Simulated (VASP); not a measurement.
# Assorted systems: band structure

PBE, VASP 6.6.1. Cutoff, mesh and other numerical settings are chosen for each system.

| System | Space group | k mesh | Smallest gap over path and mesh (eV) |
|---|---|---|---|
| BN | R3m | 13 × 13 × 13 | 4.224 |
| AlN | P6_3/mmc | 10 × 10 × 7 | 3.269 |
| GaN | P6_3mc | 10 × 10 × 6 | 1.973 |
| ZnO | P6_3mc | 10 × 10 × 6 | 0.791 |
| CaF₂ | Fm-3m | 9 × 9 × 9 | 7.281 |
| KZnF₃ | Pm-3m | 9 × 9 × 9 | 3.795 |
| BaF₂ | Fm-3m | 8 × 8 × 8 | 6.762 |
| PbF₂ | Fm-3m | 8 × 8 × 8 | 4.418 |
| Si | Fd-3m | 9 × 9 × 9 | 0.585 |

Limits: PBE gaps are mostly well below measured ones; spin-orbit coupling is left out, which matters most with heavy elements.

## Input for Si (Fd-3m)

INCAR:
```
GGA = PE ; ISMEAR = 0
SIGMA = 0.03 ; LWAVE = False
LCHARG = False ; NBANDS = 26
PREC = Accurate ; LASPH = True
LREAL = False ; ALGO = Normal
EDIFF = 1E-7 ; NELM = 120
GGA_COMPAT = False ; ENCUT = 490
EFERMI = MIDGAP
```

KPOINTS:
```
Automatic mesh
0
Gamma
  9 9 9
  0 0 0
```

KPOINTS_OPT:
```
path GXWKGLUWLK,UX
32
line-mode
reciprocal
 0.0000000000  0.0000000000  0.0000000000  G
 0.5000000000  0.0000000000  0.5000000000  X

 0.5000000000  0.0000000000  0.5000000000  X
 0.5000000000  0.2500000000  0.7500000000  W

 0.5000000000  0.2500000000  0.7500000000  W
 0.3750000000  0.3750000000  0.7500000000  K

 0.3750000000  0.3750000000  0.7500000000  K
 0.0000000000  0.0000000000  0.0000000000  G

 0.0000000000  0.0000000000  0.0000000000  G
 0.5000000000  0.5000000000  0.5000000000  L

 0.5000000000  0.5000000000  0.5000000000  L
 0.6250000000  0.2500000000  0.6250000000  U

 0.6250000000  0.2500000000  0.6250000000  U
 0.5000000000  0.2500000000  0.7500000000  W

 0.5000000000  0.2500000000  0.7500000000  W
 0.5000000000  0.5000000000  0.5000000000  L

 0.5000000000  0.5000000000  0.5000000000  L
 0.3750000000  0.3750000000  0.7500000000  K

 0.6250000000  0.2500000000  0.6250000000  U
 0.5000000000  0.0000000000  0.5000000000  X
```

POSCAR:
```
Si
1.0
    0.0000000000      2.7218511865      2.7218511865
    2.7218511865      0.0000000000      2.7218511865
    2.7218511865      2.7218511865      0.0000000000
Si
2
Direct
    0.5000000000      0.5000000000      0.5000000000
    0.7500000000      0.7500000000      0.7500000000
```

Commands:
```
cat potpaw_PBE.64/Si/POTCAR > POTCAR
mpirun -np 1 vasp_std > vasp.out
```

Time and hardware: 9 timed runs behind this (PBE band structure; inputs of 2 to 5 atoms) took 1.9 to 14 min of wall time each (median 4.4 min), on one MPI rank of various AMD EPYC and Intel Xeon processors. The hosts were shared, so the times are rough.
